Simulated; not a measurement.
**Hf2Si: how the plane-wave cutoff moves the results**

Method: DFT PBE, scalar-relativistic, plane waves, PAW.

```yaml
crystal:
  lattice:
    - [-3.25584, 3.26711, 2.58180]
    - [3.26967, -3.30366, 2.64569]
    - [3.22887, 3.27669, -2.62815]
  atoms:
    - { symbol: Hf, position: [0.83758, 0.64776, 0.50120] }
    - { symbol: Hf, position: [0.34445, 0.83546, 0.18105] }
    - { symbol: Hf, position: [0.16116, 0.34470, 0.49634] }
    - { symbol: Hf, position: [0.64501, 0.15856, 0.80486] }
    - { symbol: Si, position: [0.76100, 0.76283, 0.01355] }
    - { symbol: Si, position: [0.25702, 0.25213, 0.99144] }
```

* Γ-centred k-mesh: 8×8×6
* occupation rule: Gaussian smearing, 0.1 eV
* spin treatment: unpolarised
* valence charge of the PAW sets: Hf 26, Si 4

The atoms stay fixed while the plane-wave cutoff is varied. ΔE is the energy extrapolated to zero smearing, less that of the reference run (600 eV). The cell was strained and its atoms displaced at random, so that forces don't vanish. Spin–orbit coupling is left out. Pressure is positive in compression and holds a correction for the finite cutoff (Pulay stress).

Times are rough; the reference took 2.2 min on 1 thread of Intel(R) Xeon(R) Platinum 8488C (Sapphire Rapids), on a shared host, peak memory 1.7 GiB.

(1) Tried: 200, 250, 300, 350, 420, 600 eV. From which plane-wave cutoff on does the energy per atom stay within 100, 10 and 1 meV of the reference?

## Answers

(1) 300 for 100 meV, 350 for 10 meV, 420 for 1 meV. The reference itself isn't shown to be converged. At 350 eV, where the energy is within 10 meV, force components already agree to within 0.003 eV/Å, where the largest force is 1.095 eV/Å.

```tsv
cutoff (eV)	ΔE (meV/atom)	P (GPa)	largest change of a force component (eV/Å)	plane waves at Γ	wall time (s)
200	3827	0.56	0.391	713	37
250	651	2.15	0.063	993	45
300	63.8	2.28	0.008	1313	57
350	4.78	2.24	0.003	1617	76
420	0.88	2.17	0.001	2161	89
600	0.00	2.17	0.000	3719	130
```